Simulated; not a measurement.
NiPt: elastic constants with PBEsol

Crystal: NiPt.

```xyz
2
Lattice="2.7099 0.0000 0.0000 0.0000 2.7099 0.0000 0.0000 0.0000 3.5783" Properties=species:S:1:pos:R:3 pbc="T T T"
Pt    0.0000    0.0000    0.0000
Ni    1.3550    1.3550    1.7892
```

The cell comes from a database or a generator and needn't be the stable form of this composition.

```
Program             : unnamed code
Task                : elastic constants
Functional          : PBEsol
Potentials or basis : built-in PAW
Cutoff              : 420 eV (not typed: the program's choice for these potentials)
k mesh              : 8 × 8 × 6
Occupations         : fermi-dirac, width 0.05 eV
Spin                : collinear spin, ferromagnetic start
Starting moments    : [0.0, 1.0] μB
Atoms under strain  : clamped
```

```yaml
Pressure: -5.3 GPa
Band_gap_on_the_k_mesh: none (metal or under the smearing width)
Net_moment: 1.13 μB per cell
Absolute_moment: 1.21 μB per cell
Site_moments: Pt +0.37; Ni +0.80 μB
Voigt_bulk_modulus: 226 GPa
```

Stress tensor (GPa, compression positive):
```
-5.45  0.00  0.00
 0.00 -5.45  0.00
 0.00  0.00 -4.99
```

Levels at points of the mesh, in eV from the Fermi level:
Spin up:
```tsv
k point	band 17	band 18	band 19	band 20	band 21	band 22
(0.00, 0.00, 0.00)	-0.21	-0.12	-0.12	2.96	10.78	11.63
(0.00, 0.00, -0.50)	-1.90	-1.76	-1.30	-0.67	15.66	16.27
(0.00, -0.50, 0.00)	-1.74	-1.46	0.22	2.29	10.91	11.29
(0.00, -0.50, -0.50)	-0.46	-0.35	-0.15	-0.10	5.06	6.95
(-0.50, -0.50, 0.00)	-0.15	0.78	1.54	1.54	7.85	9.73
(-0.50, -0.50, -0.50)	-0.78	0.79	7.10	7.12	7.12	8.48
```
Spin down:
| k point | band 14 | band 15 | band 16 | band 17 | band 18 | band 19 | band 20 | band 21 |
| --- | --- | --- | --- | --- | --- | --- | --- | --- |
| (0.00, 0.00, 0.00) | -1.64 | -1.12 | -0.58 | 0.30 | 0.61 | 0.61 | 3.00 | 10.99 |
| (0.00, 0.00, -0.50) | -1.82 | -1.82 | -1.19 | -0.96 | -0.96 | -0.45 | -0.42 | 15.82 |
| (0.00, -0.50, 0.00) | -2.02 | -2.00 | -1.17 | -1.08 | -0.77 | 0.83 | 2.50 | 11.07 |
| (0.00, -0.50, -0.50) | -1.56 | -0.46 | -0.33 | -0.09 | 0.30 | 0.38 | 0.52 | 5.44 |
| (-0.50, -0.50, 0.00) | 0.00 | 0.40 | 0.68 | 0.68 | 1.06 | 1.56 | 1.56 | 8.12 |
| (-0.50, -0.50, -0.50) | -2.19 | -1.14 | -0.86 | 0.00 | 1.07 | 7.30 | 7.38 | 7.38 |

Elastic tensor in Voigt notation (GPa, ions clamped, in the Cartesian axes of the cell as first typed):
```
378 145 173   0   0   0
145 378 173   0   0   0
173 173 296   0   0   0
  0   0   0 130   0   0
  0   0   0   0 130   0
  0   0   0   0   0  84
```

Wall time 28 s on 2 threads of AMD EPYC 7R43 64-Core Processor (Zen 3), on a shared host, peak memory 0.5 GiB.

Caveat: the cell is more than 3 GPa from zero pressure, which shifts response properties; elastic constants of metals need much finer meshes, so these are rough; the PAW data sets come from PBE, with cores solved anew for the run's functional, which leaves a small shift of forces and pressure. The run has no spin-orbit coupling, so splittings on Pt are missing.
